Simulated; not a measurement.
Crystal: VSe2.

```xyz
3
Lattice="3.3550 0.0000 0.0000 -1.6775 2.9055 0.0000 0.0000 0.0000 6.1340" Properties=species:S:1:pos:R:3 pbc="T T T"
Se    1.6775    0.9685    4.6005
Se    0.0000    1.9370    1.5335
V     0.0000    0.0000    0.0000
```

Base run:

| Property | Result |
| --- | --- |
| Program | unnamed code |
| Functional | PBEsol |
| Potentials or basis | built-in PAW |
| Cutoff | 420 eV (not typed: the program's choice for these potentials) |
| k mesh | 8 × 8 × 4 |
| Occupations | fermi-dirac, width 0.05 eV |
| Spin | collinear spin, ferromagnetic start |
| Starting moments | [0.0, 0.0, 3.0] μB |
| Fixed moment | 3 μB |

Its results: pressure 5.4 GPa; site moments Se +0.27; V +1.72 μB; largest force 0.655 eV/Å.

Q: After a change of settings the same cell gave: pressure 3.5 GPa; site moments Se +0.18; V +1.57 μB; largest force 0.570 eV/Å. Which change was it?
A. fixed moment from 3 μB to 1 μB; moments at the start from [0.0, 0.0, 3.0] to [0.0, 0.0, 1.0]
B. fixed moment from 3 μB to 2.5 μB; moments at the start from [0.0, 0.0, 3.0] to [0.0, 0.0, 2.5]
C. fixed moment from 3 μB to 2 μB; moments at the start from [0.0, 0.0, 3.0] to [0.0, 0.0, 2.0]
D. fixed moment from 3 μB to 4 μB; moments at the start from [0.0, 0.0, 3.0] to [0.0, 0.0, 4.0]

A: B.

Caveats: this functional lacks dispersion, which binds the layers, so the pressure and a relaxed spacing across them are unreliable; the total moment is fixed, so each spin has its own Fermi level; the PAW data sets come from PBE, with cores solved anew for the run's functional, which leaves a small shift of forces and pressure; the thresholds are loose for stress.

Timing: 7 timed runs behind this (PBEsol single point; inputs of 3 atoms) needed 4.6 to 5.7 s of wall time each (median 5 s), on 2 threads of Arm Neoverse V1. Launch command: `dft run input.yaml --threads 2 --pin off --max-ram 5632MiB --backend cpu --events-out ev --progress --plain --runs-dir out`. The hosts were shared, and the program was a development build.
